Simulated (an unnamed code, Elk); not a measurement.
**Deep levels in NbIr**

```
Nb Ir
1.0
     2.84800    0.00000    0.00000
     0.00000    2.84800    0.00000
     0.00000    0.00000    3.86300
Nb Ir
1 1
Direct
  0.50000 0.50000 0.50000
  0.00000 0.00000 0.00000
```

Atom numbers follow the list: Nb1, Ir2.

The cell comes from COD entry 2310164, which wasn't checked; take it as a given geometry.

Computed with Elk 11.2.3 with local patches, DFT, PBE, all-electron APW+lo, Dirac cores, scalar-relativistic bands.

The runs use a Γ-centred 12×12×9 k mesh, Fermi–Dirac smearing of 0.0544 eV, R·Kmax = 8 on the mean sphere radius, lmax = 10, no spin polarisation; the unnamed code's LAPW agrees with Elk's plain run of this crystal in finding no gap (where the two part, Elk's levels and gaps are left out).

Levels are Kohn–Sham eigenvalues in eV below the Fermi level. Cores are solved by the Dirac equation on point nuclei, without Breit or QED terms; the bands are scalar-relativistic. These are initial-state values: measured binding energies are usually larger (except deep s levels of the heaviest atoms), while splittings and shifts carry over better.

Nb1 (sphere radius 2.30 bohr, 38.41 e inside): 1s 18796.4, 2s 2625.8, 2p1/2 2409.3, 2p3/2 2313.6, 3s 435.21, 3p1/2 353.74, 3p3/2 338.22, 3d3/2 194.42, 3d5/2 191.53

(1) List the core levels of Ir2.

(2) What are the spin–orbit splittings of the core shells of Nb1?

Shifts from these values (positive: deeper below the Fermi level) under changes of the run:

```
                 change  Nb1 1s (eV)  Nb1 3d5/2 (eV)  Ir2 1s (eV)  Ir2 5s (eV)
      functional PBEsol       -12.10           -0.04       -27.24        +0.01
  volume scaled by 0.97        -0.13           -0.11        +0.02        +0.05
volume scaled by 0.9405        -0.25           -0.23        +0.03        +0.10
        functional AM05            ?           +0.04            ?        +0.06
  volume scaled by 1.03        +0.12           +0.11        -0.02        -0.04
  volume scaled by 1.06        +0.24           +0.21        -0.03        -0.09
```

(3) Fill in "Ir2 1s (eV)" for the row "functional AM05".

(4) What belongs in the row "functional AM05", column "Nb1 1s (eV)"?

## Answers

(1) 1s 76016.8, 2s 13283.5, 2p1/2 12722.7, 2p3/2 11094.8, 3s 3102.5, 3p1/2 2851.7, 3p3/2 2495.2, 3d3/2 2077.1, 3d5/2 2000.1, 4s 657.46, 4p1/2 551.66, 4p3/2 467.35, 4d3/2 294.13, 4d5/2 278.48, 5s 92.03.

(2) 2p 95.7 eV, 3p 15.5 eV, 3d 2.9 eV.

(3) -58.25.

(4) -24.91.

Wall-clock times with 2 atoms in the input: unnamed code, 2.4 min, on one thread of Arm Neoverse N1 or Intel Xeon Platinum 8488C (Sapphire Rapids), where recorded. Time covers all that its run computed. The unnamed code was a development build.
